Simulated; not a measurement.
Au: the effect of functional

Crystal: Au.

```
Au
1.0
     2.90000    0.00000    0.00000
    -1.45000    2.51147    0.00000
     0.00000    0.00000    4.88000
Au
2
Direct
  0.66667 0.33333 0.25000
  0.33333 0.66667 0.75000
```

This isn't the form of Au at room conditions, which is fcc.

Alike in all runs:

- Program: an electronic-structure code
- Task: band structure
- Potentials or basis: all-electron LAPW, scalar-relativistic
- Cutoff: 245 eV (chosen from the basis error)
- Basis error allowed: 0.001 eV/atom
- k mesh: 11 × 11 × 6
- Occupations: fermi-dirac, width 0.05 eV
- Spin: no spin polarisation

**Question.** One run gave: pressure -6.5 GPa. Which functional did it use?
A. r2SCAN
B. LDA
C. PBEsol

**Answer.** C.

```tsv
functional	pressure (GPa)
PBEsol	-6.5
LDA	-10.8
r2SCAN	-1.7
```

Cost: 3 timed runs behind this (inputs of 2 atoms) took 42 to 53 s of wall time each, on one thread of Arm Neoverse V1. The hosts were shared, and the program was a development build.
